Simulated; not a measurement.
**VOs: the effect of starting spin order**

Crystal: VOs.

```xyz
2
Lattice="3.0166 0.0000 0.0000 0.0000 3.0166 0.0000 0.0000 0.0000 3.0166" Properties=species:S:1:pos:R:3 pbc="T T T"
Os    1.5083    1.5083    1.5083
V     0.0000    0.0000    0.0000
```

The cell comes from a database or a generator and needn't be the stable form of this composition.

Alike in all runs:

```yaml
Program: an electronic-structure code
Task: single point
Functional: PBE
Potentials_or_basis: built-in PAW
Cutoff: "420 eV (not typed: the program's choice for these potentials)"
Occupations: fermi-dirac, width 0.05 eV
```

```tsv
starting spin order	k mesh	spin	starting moments	energy over the lowest run (meV/atom)	final net moment (μB)	final largest site moment (μB)
spin off	9 × 9 × 9	no spin polarisation	-	?	?	?
fm	9 × 9 × 9	collinear spin, ferromagnetic start	[1.0, 2.0] μB	3.9	0.30	0.29
afm	9 × 9 × 9	collinear spin, antiferromagnetic start	[1.0, -2.0] μB	3.9	-0.30	0.29
ferri	9 × 9 × 9	collinear spin, ferrimagnetic start	[1.0, -1.0] μB	3.9	-0.30	0.29
random	9 × 9 × 9	collinear spin, random start	[0.2, 0.93] μB	3.9	0.30	0.29
noncollinear	6 × 6 × 6	non-collinear spin, random start	[[0.013, -0.176, 0.093], [-0.61, 0.588, -0.384]] μB	0.0	0.00	0.00
```

Task: What does the run with starting spin order spin off give?

Result: Energy over the lowest run 5.6 meV/atom; final net moment 0.00 μB; final largest site moment 0.00 μB.

Caveats: the starting moments weren't kept (some runs).

Cost: 6 timed runs behind this (PBE single point; inputs of 2 atoms) took 0.33 to 5.8 s of wall time each (median 2.1 s), on 2 threads of AMD EPYC 9R45 (Zen 5). Launch command: `dft run input.yaml --threads 2 --pin off --max-ram 5632MiB --backend cpu --events-out ev --progress --plain --runs-dir out`. The hosts were shared with other jobs. The program was a development build.
